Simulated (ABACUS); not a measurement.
**InP: equation of state with PBE**

The system is InP.

```
In P
1.0
     4.16811    0.00000    0.00000
    -2.08406    3.60969    0.00000
     0.00000    0.00000    6.83999
In P
2 2
Direct
  0.33333 0.66667 0.00020
  0.66667 0.33333 0.50020
  0.33333 0.66667 0.37480
  0.66667 0.33333 0.87480
```

Measurements of this composition are mostly on another form, of space group No. 216.

```yaml
Program: ABACUS 3.10.1
Task: equation of state
Functional: PBE
Potentials_or_basis: unnamed-code NC PBE
Cutoff: 1361 eV
Density_cutoff: 5442 eV
Basis: DZP LCAO (the cutoffs set its grid)
k_mesh: 6 × 6 × 4
Occupations: fermi-dirac, width 0.05 eV
Spin: no spin polarisation
```

```
Equilibrium volume                        : 26.79 Å³/atom
Bulk modulus at fixed shape and positions : 58 GPa
Pressure derivative of the bulk modulus   : 4.8 (rough: it moves with the points fitted)
```

Energy against volume, from the lowest point:
```csv
volume (Å³/atom),energy (meV/atom)
24.184,54.72
25.213,17.44
26.242,0.57
27.272,0.00
```

All runs of the series together: 20 s on 4 threads of AMD EPYC 9R45 96-Core Processor (Zen 5), on a shared host.

Caveat: the atomic orbitals were generated for these runs and aren't a published set; the cell was scaled at fixed shape and fractional positions, which overstates the stiffness of a crystal with free parameters, most of all of layers and chains; the basis of atomic orbitals isn't converged, which shifts pressures, moduli and gaps.
